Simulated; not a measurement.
The system is BiBrO.

```
CELL_PARAMETERS angstrom
3.91600 0.00000 0.00000
0.00000 3.91600 0.00000
0.00000 0.00000 8.07700
ATOMIC_POSITIONS crystal
Bi 0.50000 0.00000 0.84600
Bi 0.00000 0.50000 0.15400
Br 0.50000 0.00000 0.34700
Br 0.00000 0.50000 0.65300
O 0.50000 0.50000 0.00000
O 0.00000 0.00000 0.00000
```

- Program: an electronic-structure code
- Task: relaxation of cell and atoms
- Functional: r2SCAN
- Potentials or basis: built-in PAW
- Cutoff: 500 eV (not typed: the program's choice for these potentials)
- k mesh: 7 × 7 × 4
- Occupations: fermi-dirac, width 0.05 eV
- Spin: no spin polarisation

At the start: volume 20.64 Å³/atom.

Where does the relaxation end?

It ends after 7 steps and the volume is 21.92 Å³/atom (+6.2 %); space group P4/nmm (No. 129, to 0.05 Å).

Step by step:
| step | energy change (eV) | largest force (eV/Å) | volume (Å³) |
| --- | --- | --- | --- |
| 1 | 0.0000 | 0.0905 | 123.86 |
| 2 | -0.0199 | 0.0493 | 128.40 |
| 3 | -0.0283 | 0.0421 | 128.97 |
| 4 | -0.0332 | 0.0089 | 130.61 |
| 5 | -0.0332 | 0.0184 | 131.62 |
| 6 | -0.0333 | 0.0028 | 131.52 |
| 7 | -0.0357 | 0.0024 | 131.52 |

Final structure:
```yaml
crystal:
  lattice:
    - [3.92553, 0.00000, 0.00000]
    - [0.00000, 3.92553, 0.00000]
    - [0.00000, 0.00000, 8.53467]
  atoms:
    - { symbol: Bi, position: [0.50000, 0.00000, 0.85393] }
    - { symbol: Bi, position: [0.00000, 0.50000, 0.14607] }
    - { symbol: Br, position: [0.50000, 0.00000, 0.33142] }
    - { symbol: Br, position: [0.00000, 0.50000, 0.66858] }
    - { symbol: O, position: [0.50000, 0.50000, 0.00000] }
    - { symbol: O, position: [0.00000, 0.00000, 0.00000] }
```

Caveat: the plane-wave basis is chosen anew once the cell has moved, so the energies of steps on either side of that aren't comparable; the PAW data sets come from PBE, with cores solved anew for the run's functional, which leaves a small shift of forces and pressure.

The r2SCAN cell relaxation behind this (6 atoms in its input) took 69 s of wall time on 2 threads of Arm Neoverse V2, with a peak memory of 0.71 GiB. Command: `dft run input.yaml --threads 2 --pin off --max-ram 5632MiB --backend cpu --events-out ev --progress --plain --runs-dir out`. The host was shared, so the time is rough. The program was a development build.
